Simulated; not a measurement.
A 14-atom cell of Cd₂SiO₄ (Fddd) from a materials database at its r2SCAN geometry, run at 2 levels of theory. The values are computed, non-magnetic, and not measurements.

The PBE+SOC input:
```yaml
crystal:
  lattice:
    - [0.0, 4.9073078092, 5.935161214]
    - [3.0067317568, 0.0, 5.935161214]
    - [3.0067317568, 4.9073078092, 0.0]
  atoms:
    - { symbol: Cd, position: [0.5656593939, 0.9343406061, 0.5656593939] }
    - { symbol: Cd, position: [0.9343406061, 0.5656593939, 0.9343406061] }
    - { symbol: Cd, position: [0.6843406061, 0.3156593939, 0.6843406061] }
    - { symbol: Cd, position: [0.3156593939, 0.6843406061, 0.3156593939] }
    - { symbol: Si, position: [0.25, 0.25, 0.25] }
    - { symbol: Si, position: [0.0, 0.0, 0.0] }
    - { symbol: O, position: [0.2723276984, 0.3752588797, 0.435882787] }
    - { symbol: O, position: [0.9165306349, 0.435882787, 0.3752588797] }
    - { symbol: O, position: [0.435882787, 0.9165306349, 0.2723276984] }
    - { symbol: O, position: [0.3752588797, 0.2723276984, 0.9165306349] }
    - { symbol: O, position: [0.9776723016, 0.8747411203, 0.814117213] }
    - { symbol: O, position: [0.3334693651, 0.814117213, 0.8747411203] }
    - { symbol: O, position: [0.8747411203, 0.9776723016, 0.3334693651] }
    - { symbol: O, position: [0.814117213, 0.3334693651, 0.9776723016] }
kpoints:
  mp_grid: { grid: [6, 6, 6] }
  band_path:
    path:
      - [0.0, 0.0, 0.0]
      - [0.5, 0.0, 0.5]
      - [1.0, 0.5, 0.5]
      - [0.5, 0.5, 0.0]
      - [0.0, 0.4080118345, 0.4080118345]
      - [1.0, 0.5919881655, 0.5919881655]
      - [0.5, 0.2203081603, 0.7203081603]
      - [0.5, 0.7796918397, 0.2796918397]
      - [0.5, 0.5, 0.5]
      - [0.333333, 0.333333, 0.0]
    npoints: 1
hamiltonian:
  xc: pbe
scf:
  occupations: { method: fixed }
  n_extra_bands: 14
magnetization:
  noncollinear: true
  spin_orbit: true
output:
  forces: true
  stress: true
  eigenvalues: true
```

Main results, then, where recorded, the levels near the gap in eV from the Fermi energy (columns number the bands from 0), one row a point of the path (Γ, Y, T, Z, Σ₀, U₀, C₀, A₀, L, Z–Γ (0.33)):
```
Crystal: 14 atoms, lattice volume = 175.146 Å³
Symmetry: 8 space group operations + 8 with time reversal
Magnetic group: BNS 70.528 (UNI 626)
```
```
Basis set: ecut = 420 eV, 3401 PW (Γ)
k-points: 46 of 216
SCF converged after 9 iterations
Free energy (F): -38845.283983 eV
Fermi energy:    8.952241 eV
--- Forces (eV/Å), atoms counted from 1 ---
  atom   1  Cd      0.00000      0.03229      0.00000
  atom   2  Cd      0.00000    -0.03229      0.00000
  atom   3  Cd      0.00000    -0.03229      0.00000
  atom   4  Cd      0.00000      0.03229      0.00000
  atom   5  Si      0.00000      0.00000      0.00000
  atom   6  Si      0.00000      0.00000      0.00000
  atom   7  O       0.17908      0.20370      0.20085
  atom   8  O       0.17908    -0.20370    -0.20085
  atom   9  O     -0.17908      0.20370    -0.20085
  atom  10  O     -0.17908    -0.20370      0.20085
  atom  11  O     -0.17908    -0.20370    -0.20085
  atom  12  O     -0.17908      0.20370      0.20085
  atom  13  O       0.17908      0.20370    -0.20085
  atom  14  O       0.17908    -0.20370      0.20085
--- Stress (GPa, compression-positive) ---
        5.383403       0.000000       0.000000
        0.000000       5.731142       0.000000
        0.000000       0.000000       5.556858
  P = ⅓ Tr σ = 5.5571 GPa (55.571 kbar)
```

PBE+SOC gives an indirect gap of 1.66 eV, from Z–Γ (0.33 of the way from Z) to Γ; the least direct gap is 1.76 eV at Γ.

**Question.** Another run on the same cell gave
```
Basis set: ecut = 420 eV, 3401 PW (Γ)
k-points: 18 of 64
hybrid outer 1: dexx = +6.146e-2 eV, tail = 1.57e-4 eV
hybrid outer 2: dexx = +1.391e-6 eV, tail = 9.75e-8 eV, Δε = 2.38e-3 eV, ΔF = 5.18e-3 eV/Å
hybrid outer 3: dexx = +1.505e-9 eV, tail = 5.72e-10 eV, Δε = 1.44e-4 eV, ΔF = 1.52e-4 eV/Å
hybrid SCF converged: 3 outer / 14 inner (+2 warm-up)
Free energy (F): -38849.323394 eV
Fermi energy:    7.801054 eV
--- Forces (eV/Å), atoms counted from 1 ---
  atom   1  Cd      0.00000    -0.03324      0.00000
  atom   2  Cd      0.00000      0.03324      0.00000
  atom   3  Cd      0.00000      0.03324      0.00000
  atom   4  Cd      0.00000    -0.03324      0.00000
  atom   5  Si      0.00000      0.00000      0.00000
  atom   6  Si      0.00000      0.00000      0.00000
  atom   7  O     -0.04621    -0.07317    -0.04747
  atom   8  O     -0.04621      0.07317      0.04747
  atom   9  O       0.04621    -0.07317      0.04747
  atom  10  O       0.04621      0.07317    -0.04747
  atom  11  O       0.04621      0.07317      0.04747
  atom  12  O       0.04621    -0.07317    -0.04747
  atom  13  O     -0.04621    -0.07317      0.04747
  atom  14  O     -0.04621      0.07317    -0.04747
--- Stress (GPa, compression-positive) ---
        0.570217       0.000000       0.000000
        0.000000       0.576337       0.000000
        0.000000       0.000000      -0.324500
  P = ⅓ Tr σ = 0.2740 GPa (2.740 kbar)
```
```tsv
band_63	band_64	band_65	band_66	band_67	band_68	band_69	band_70
-0.778	-0.727	-0.685	-0.175	-0.095	3.221	7.087	7.732
-1.451	-0.544	-0.544	-0.398	-0.398	5.824	5.824	7.772
-0.817	-0.463	-0.463	-0.379	-0.379	6.721	6.721	7.178
-1.293	-0.199	-0.199	-0.067	-0.067	5.614	5.614	8.661
-0.836	-0.803	-0.469	-0.381	-0.184	6.734	6.762	7.168
-0.836	-0.803	-0.469	-0.381	-0.184	6.734	6.762	7.168
-0.708	-0.580	-0.580	-0.455	-0.455	6.468	6.468	7.131
-0.708	-0.580	-0.580	-0.455	-0.455	6.468	6.468	7.131
-0.924	-0.779	-0.635	-0.202	-0.141	5.927	6.084	7.025
-1.126	-0.327	-0.311	-0.158	0.012	4.534	6.523	8.386
```
Which level of theory and mesh gave it?

**Answer.** It is HSE06, judged by the exchange loop and the size of the gap (a near hybrid could fit too), on 4×4×4; the blocks that differ from the first input, but for the band path:
```yaml
kpoints:
  mp_grid: { grid: [4, 4, 4] }
hamiltonian:
  xc: hse06
scf:
  occupations: { method: fixed }
  n_extra_bands: 7
```
(magnetization left out)
The HSE06 gap is indirect, 3.21 eV (Z–Γ (0.33 of the way from Z) to Γ), below the direct gap of 3.32 eV at Γ. The mean pressure at these positions is +0.3 GPa, compression counted positive. (The program warns that its thresholds are loose for a hybrid's stress.)

Small level splittings and stresses of the hybrids carry the error of their coarser meshes.

Totals of different functionals, or with and without spin-orbit coupling, can't be compared.

Only the levels marked +SOC include spin-orbit coupling.

The meshes of the hybrids are coarse, so their gaps aren't converged to the digits shown.

Run times: 5 timed runs behind this (inputs of 14 atoms) took 9.9 s to 2.1 min of wall time each (median 35 s), on one NVIDIA H100 GPU, with 2 threads of AMD EPYC 7R13 (Zen 3). For example: PBE band structure, 9.9 s; r2SCAN relaxation, 35 s; PBE relaxation, 83 s; HSE06 single point, 2.1 min. Each time covers all that its run computed. The hosts were shared, so the times are rough. The program was a development build.
